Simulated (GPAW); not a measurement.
The system is ZrPbO3.

```
Pb Zr O
1.0
     4.20893    0.00000    0.00000
     0.00000    4.20893    0.00000
     0.00000    0.00000    4.20893
Pb Zr O
1 1 3
Direct
  0.50000 0.50000 0.50000
  0.00000 0.00000 0.00000
  0.00000 0.50000 0.00000
  0.00000 0.00000 0.50000
  0.50000 0.00000 0.00000
```

The cell is a database's computed one.

* Program: GPAW 26.7.0
* Task: relaxation of cell and atoms
* Functional: PBEsol
* Dispersion: D3
* Potentials or basis: PAW data sets generated in the run's folder for this functional
* Cutoff: 800 eV
* Basis: pw
* k mesh: 6 × 6 × 6
* Occupations: fermi-dirac, width 0.05 eV
* Spin: no spin polarisation

At the start: pressure -9.1 GPa; volume 14.91 Å³/atom.

**Question.** Where does the relaxation end?

**Answer.** Over 4 steps the energy falls by 26.0 meV/atom and the volume is 14.03 Å³/atom (-5.9 %); space group Pm-3m (No. 221, to 0.05 Å).

The path:
| step | energy change (eV) | largest force (eV/Å) | pressure (GPa) | volume (Å³) |
| --- | --- | --- | --- | --- |
| 1 | 0.0000 | 0.0000 | -9.06 | 74.56 |
| 2 | -0.0284 | 0.0000 | -8.12 | 74.02 |
| 3 | -0.1288 | 0.0000 | 0.72 | 69.83 |
| 4 | -0.1298 | 0.0000 | -0.05 | 70.14 |

Final structure:
```
Pb Zr O
1.0
     4.12405    0.00000    0.00000
     0.00000    4.12405    0.00000
     0.00000    0.00000    4.12405
Pb Zr O
1 1 3
Direct
  0.50000 0.50000 0.50000
  0.00000 0.00000 0.00000
  0.00000 0.50000 0.00000
  0.00000 0.00000 0.50000
  0.50000 0.00000 0.00000
```

Caveat: the real-space grid changes only in steps as the cell moves.

Time and hardware: the PBEsol+D3 cell relaxation behind this (5 atoms in its input) took 3.7 min of wall time on one thread of Arm Neoverse V1. The host was shared with other jobs, which can slow a run.
